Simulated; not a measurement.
**YAu: LDA, GGA and meta-GGA on one cell**

How much do pressure and electronic structure of YAu hang on the functional? The cell is held and solved under LDA, PBEsol, r²SCAN. Some runs scale the volume too.

Computed with an electronic-structure code (DFT, scalar-relativistic, functionals as named in each step, unless a step's input says otherwise).

## Step 1: The system as given

It takes space group Pm-3m (No. 221, cubic). The conventional cell has a = 3.559 Å, b = 3.559 Å, c = 3.559 Å, α = 90.00°, β = 90.00°, γ = 90.00°. Y (site symmetry m-3m) is surrounded by 8 Au at 3.08 Å. Around Au (site symmetry m-3m) lie 8 Y at 3.08 Å.

Structure file:

```
Y Au
1.0
     3.55900    0.00000    0.00000
     0.00000    3.55900    0.00000
     0.00000    0.00000    3.55900
Y Au
1 1
Direct
  0.50000 0.50000 0.50000
  0.00000 0.00000 0.00000
```

Atoms are numbered in the order of the input: Y1, Au2.

## Step 2: LDA, LAPW

Contents of input.yaml:

```yaml
crystal:
  lattice:
    - [3.559, 0.0, 0.0]
    - [0.0, 3.559, 0.0]
    - [0.0, 0.0, 3.559]
  atoms:
    - { symbol: "Y", position: [0.5, 0.5, 0.5] }
    - { symbol: Au, position: [0.0, 0.0, 0.0] }
kpoints:
  mp_grid: { grid: [10, 10, 10] }
  band_path:
    path:
      - [0.0, 0.0, 0.0]
      - [0.0, 0.5, 0.0]
      - [0.5, 0.5, 0.0]
      - [0.0, 0.0, 0.0]
      - [0.5, 0.5, 0.5]
      - [0.0, 0.5, 0.0]
      - [0.5, 0.5, 0.5]
      - [0.5, 0.5, 0.0]
    npoints: 5
scf:
  occupations: { method: fermi_dirac, width: 0.05 }
hamiltonian:
  xc: lda
  pseudopotentials: { kind: all_electron, lapw: { basis_error: 0.001 } }
output:
  forces: true
  stress: true
  eigenvalues: true
```

Started as:

```console
> dft run input.yaml --threads 1 --pin off --max-ram 2048MiB --backend cpu --events-out ev --progress --plain --runs-dir out
```

## Step 3: LDA, PAW

input.yaml, as its differences from that of step 2:

```diff
@@ -25,3 +25,3 @@
   xc: lda
-  pseudopotentials: { kind: all_electron, lapw: { basis_error: 0.001 } }
+  pseudopotentials: { kind: paw }
 output:
@@ -30 +30,6 @@
   eigenvalues: true
+  efg: { contact_densities: true }
+  write_density: true
+  write_potential: true
+  elf: true
+  volumetric_format: npy
```

## Step 4: PBEsol, LAPW

input.yaml, as its differences from that of step 3:

```diff
@@ -24,4 +24,4 @@
 hamiltonian:
-  xc: lda
-  pseudopotentials: { kind: paw }
+  xc: pbesol
+  pseudopotentials: { kind: all_electron, lapw: { basis_error: 0.001 } }
 output:
@@ -30,6 +30 @@
   eigenvalues: true
-  efg: { contact_densities: true }
-  write_density: true
-  write_potential: true
-  elf: true
-  volumetric_format: npy
```

## Step 5: PBEsol, PAW

input.yaml, as its differences from that of step 4:

```diff
@@ -25,3 +25,3 @@
   xc: pbesol
-  pseudopotentials: { kind: all_electron, lapw: { basis_error: 0.001 } }
+  pseudopotentials: { kind: paw }
 output:
@@ -30 +30,2 @@
   eigenvalues: true
+  efg: { contact_densities: true }
```

## Step 6: PBEsol, LAPW, volume × 1.04

Contents of input.yaml:

```yaml
crystal:
  lattice:
    - [3.6058343182, 0.0, 0.0]
    - [0.0, 3.6058343182, 0.0]
    - [0.0, 0.0, 3.6058343182]
  atoms:
    - { symbol: "Y", position: [0.5, 0.5, 0.5] }
    - { symbol: Au, position: [0.0, 0.0, 0.0] }
kpoints:
  mp_grid: { grid: [10, 10, 10] }
scf:
  occupations: { method: fermi_dirac, width: 0.05 }
hamiltonian:
  xc: pbesol
  pseudopotentials: { kind: all_electron, lapw: { basis_error: 0.001 } }
output:
  forces: true
  stress: true
  eigenvalues: true
```

## Step 7: PBEsol, PAW, volume × 1.04

input.yaml, as its differences from that of step 6:

```diff
@@ -14,3 +14,3 @@
   xc: pbesol
-  pseudopotentials: { kind: all_electron, lapw: { basis_error: 0.001 } }
+  pseudopotentials: { kind: paw }
 output:
@@ -19 +19,2 @@
   eigenvalues: true
+  efg: { contact_densities: true }
```

## Step 8: r²SCAN, LAPW

Contents of input.yaml:

```yaml
crystal:
  lattice:
    - [3.559, 0.0, 0.0]
    - [0.0, 3.559, 0.0]
    - [0.0, 0.0, 3.559]
  atoms:
    - { symbol: "Y", position: [0.5, 0.5, 0.5] }
    - { symbol: Au, position: [0.0, 0.0, 0.0] }
kpoints:
  mp_grid: { grid: [10, 10, 10] }
  band_path:
    path:
      - [0.0, 0.0, 0.0]
      - [0.0, 0.5, 0.0]
      - [0.5, 0.5, 0.0]
      - [0.0, 0.0, 0.0]
      - [0.5, 0.5, 0.5]
      - [0.0, 0.5, 0.0]
      - [0.5, 0.5, 0.5]
      - [0.5, 0.5, 0.0]
    npoints: 5
scf:
  occupations: { method: fermi_dirac, width: 0.05 }
hamiltonian:
  xc: r2scan
  pseudopotentials: { kind: all_electron, lapw: { basis_error: 0.001 } }
output:
  forces: true
  stress: true
  eigenvalues: true
```

## Step 9: r²SCAN, PAW

input.yaml, as its differences from that of step 8:

```diff
@@ -25,3 +25,3 @@
   xc: r2scan
-  pseudopotentials: { kind: all_electron, lapw: { basis_error: 0.001 } }
+  pseudopotentials: { kind: paw }
 output:
@@ -30 +30,2 @@
   eigenvalues: true
+  efg: { contact_densities: true }
```

## Step 10: r²SCAN, LAPW, volume × 0.96

Contents of input.yaml:

```yaml
crystal:
  lattice:
    - [3.510899509, 0.0, 0.0]
    - [0.0, 3.510899509, 0.0]
    - [0.0, 0.0, 3.510899509]
  atoms:
    - { symbol: "Y", position: [0.5, 0.5, 0.5] }
    - { symbol: Au, position: [0.0, 0.0, 0.0] }
kpoints:
  mp_grid: { grid: [10, 10, 10] }
scf:
  occupations: { method: fermi_dirac, width: 0.05 }
hamiltonian:
  xc: r2scan
  pseudopotentials: { kind: all_electron, lapw: { basis_error: 0.001 } }
output:
  forces: true
  stress: true
  eigenvalues: true
```

## Step 11: r²SCAN, PAW, volume × 0.96

input.yaml, as its differences from that of step 10:

```diff
@@ -14,3 +14,3 @@
   xc: r2scan
-  pseudopotentials: { kind: all_electron, lapw: { basis_error: 0.001 } }
+  pseudopotentials: { kind: paw }
 output:
@@ -19 +19,6 @@
   eigenvalues: true
+  efg: { contact_densities: true }
+  write_density: true
+  write_potential: true
+  elf: true
+  volumetric_format: npy
```

(Steps that only read results are left out.)

Before running it: what results should come out? Wanted: pressure, LDA; pressure, PBEsol; pressure, r²SCAN; pressure, PBEsol, LAPW, volume × 1.04; pressure, r²SCAN, LAPW, volume × 0.96.

**Answer**, as computed:

| quantity | value |
| --- | --- |
| pressure, LDA (LAPW) | -3.44 GPa |
| pressure, PBEsol (LAPW) | -0.54 GPa |
| pressure, r²SCAN (LAPW) | 2.39 GPa |
| pressure, PBEsol, LAPW, volume × 1.04 | -3.93 GPa |
| pressure, r²SCAN, LAPW, volume × 0.96 | 7.07 GPa |

**Reading.** At the same cell the pressure rises in the order LDA (-3.4 GPa) < PBEsol (-0.5 GPa) < r²SCAN (2.4 GPa) (LAPW): the lower it is, the smaller the cell that the functional wants. A straight line through the two PBEsol volumes puts zero pressure near 22.39 Å³/atom. A straight line through the two r²SCAN volumes puts zero pressure near 23.00 Å³/atom. Over the pairs set side by side here (LDA, PBEsol, PBEsol, r²SCAN, r²SCAN), PAW stays within 0.03 GPa of LAPW. Spin-orbit coupling is left out, though the cell holds Au; in elements this heavy it can shift bands and gaps by tenths of an eV.

Time and hardware: 10 timed runs behind this (inputs of 2 atoms) took 5.3 to 30 s of wall time each (median 18 s), on one thread of Arm Neoverse V1. The hosts were shared with other jobs. The program was a development build.
